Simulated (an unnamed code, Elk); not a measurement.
**Spin–orbit splittings in Zr**

```
Zr
1.0
     3.23923    0.00000    0.00000
    -1.61962    2.80526    0.00000
     0.00000    0.00000    5.17222
Zr
2
Direct
  0.33333 0.66667 0.25000
  0.66667 0.33333 0.75000
```

Atoms are numbered in the order listed.

The conventional cell has a = 3.239 Å, b = 3.239 Å, c = 5.172 Å, α = 90.00°, β = 90.00°, γ = 120.00°. Zr (atom 1) has 12 Zr at 3.19 to 3.24 Å as nearest neighbours.

Structure from Materials Project entry mp-131 (possibly hypothetical), not relaxed further.

Methods: DFT, PBE, all-electron APW+lo, Dirac cores, scalar-relativistic bands (Elk 11.2.3 with local patches); DFT, PBE, all-electron APW+lo, Dirac cores, scalar-relativistic bands with second-variational spin-orbit coupling (Elk 11.2.3 with local patches).

The runs use a Γ-centred 10×10×6 k mesh, Fermi–Dirac smearing of 0.0544 eV, R·Kmax = 8 on the mean sphere radius, lmax = 10, no spin polarisation; the unnamed code's LAPW agrees with Elk's plain run of this crystal in finding no gap (where the two part, Elk's levels and gaps are left out).

Levels between -6 and 4 eV, each run counted from its own valence-band top where it has a gap, else its Fermi level. Scalar levels are listed once for both spins; with the coupling every spinor state is counted. Levels near the edges of the range can cross them.

Problem. At Γ (0.000, 0.000, 0.000) the scalar-relativistic levels are -5.63, -3.00, 0.88 (×2), 0.99, 1.12, 1.56 (×2), 2.15 (×2). What are they with spin–orbit coupling?

Solution. -5.63 (×2), -3.00 (×2), 0.83 (×2), 0.93 (×2), 0.99 (×2), 1.12 (×2), 1.50 (×2), 1.61 (×2), 2.13 (×2), 2.18 (×2).

Problem. At K (0.333, 0.333, 0.000) the scalar-relativistic levels are -2.06, -1.34 (×2), -1.12, 0.27 (×2), 1.79. What are they with spin–orbit coupling?

Solution. -2.06 (×2), -1.38 (×2), -1.30 (×2), -1.12 (×2), 0.25 (×2), 0.28 (×2), 1.79 (×2).

Problem. At A (0.000, 0.000, 0.500) the scalar-relativistic levels are -3.94 (×2), 0.04 (×2), 0.79 (×4), 3.94 (×4). What are they with spin–orbit coupling?

Solution. -3.94 (×4), 0.04 (×4), 0.75 (×4), 0.82 (×4), 3.92 (×4), 3.95 (×4).

Wall-clock times with 2 atoms in the input: unnamed code, 25 s, on one thread (processor not recorded). Time covers all that its run computed. The unnamed code was a development build.
